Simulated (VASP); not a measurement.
Input of a VASP 6.6.1 run:

Contents of INCAR:

```
ALGO = Normal ; EDIFF = 1E-7
EDIFFG = -0.005 ; ENCUT = 600
GGA = CA ; IBRION = 2
ISIF = 3 ; ISMEAR = 0
LASPH = T ; LCHARG = F
LREAL = F ; LWAVE = F
NELM = 100 ; NSW = 100
PREC = Accurate ; SIGMA = 0.02
```

File KPOINTS:

```
k-points
0
Gamma
  9 9 4
```

Contents of POSCAR:

```
MgTe
1.0
    4.2142942202      0.0000000000      0.0000000000
   -2.1071471101      3.6496858537      0.0000000000
    0.0000000000      0.0000000000      6.8621117800
Mg Te
2 2
Direct
    0.0000000000      0.0000000000      0.5000000000
    0.0000000000      0.0000000000      0.0000000000
    0.3333333300      0.6666666700      0.2500000000
    0.6666666700      0.3333333300      0.7500000000
```

Potentials or basis: VASP PAW LDA potentials, release 64 (Mg, Te).

Launch:

```bash
$ cat potpaw_LDA.64/Mg/POTCAR potpaw_LDA.64/Te/POTCAR > POTCAR
$ mpirun -np 1 vasp_std > vasp.out
```

Task: Estimate the relaxed cell.

Result: a = 4.134 Å, b = 4.134 Å, c = 6.737 Å, α = 90.00°, β = 90.00°, γ = 120.00°.

Task: Estimate the relaxed volume.

Result: 24.93 Å³/atom.

Final structure:
```
Mg Te
1.0
     4.13437    0.00000    0.00000
    -2.06718    3.58047    0.00000
     0.00000    0.00000    6.73692
Mg Te
2 2
Direct
  0.00000 0.00000 0.50000
  0.00000 0.00000 0.00000
  0.33333 0.66667 0.25000
  0.66667 0.33333 0.75000
```

Timing: the LDA cell relaxation behind this (4 atoms in its input) needed 1.7 min of wall time on one MPI rank of AMD EPYC 9R45 (Zen 5). The host was shared with other jobs.
